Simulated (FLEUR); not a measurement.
## SiC (Moissanite 3C) under changes of volume

One of the cells (10.346 Å³/atom); the others are scaled copies at fixed shape and fractional positions:

```
CELL_PARAMETERS angstrom
0.00000 2.17900 2.17900
2.17900 0.00000 2.17900
2.17900 2.17900 0.00000
ATOMIC_POSITIONS crystal
Si 0.00000 0.00000 0.00000
C 0.75000 0.75000 0.75000
```

```yaml
Program: FLEUR MaX-R8.1 (later development tree)
Functional: LDA
Potentials_or_basis: all-electron
Basis: FLAPW
Kmax: 5.7 1/bohr
k_mesh: 10 × 10 × 10
Occupations: fermi-dirac, width 0.05 eV
Spin: no spin polarisation
```

```csv
volume (Å³/atom),energy over the lowest point (meV/atom),gap on the mesh (eV)
9.725,9.65,1.26
9.932,0.00,1.28
10.346,?,?
10.760,22.15,1.35
10.967,40.14,1.36
```

Problem. What does the run at 10.346 Å³/atom give?

Solution. Energy over the lowest point 0.09 meV/atom; gap on the mesh 1.32 eV.

Worked out: A Birch-Murnaghan fit of order 2 (a polynomial in V^(-2/3)) to the other rows has its minimum at 10.13 Å³/atom with B0 = V·E''(V) = 230 GPa. It gives 0.11 meV/atom at 10.346 Å³/atom, against the run's 0.09. A straight line through the other rows of the gap, of slope 0.845 eV per unit of ln V, gives 1.31 eV, against the run's 1.32.

Energies are extrapolated to zero smearing.

A mesh can miss the band edges.

Timing: 5 timed runs behind this (LDA equation of state; inputs of 2 atoms) took 75 to 96 s of wall time each (median 85 s), on one thread of Arm Neoverse V1. Launch command: `inpgen -f crystal.txt -profile fastHighL; fleur_MPI`. The hosts were shared with other jobs.
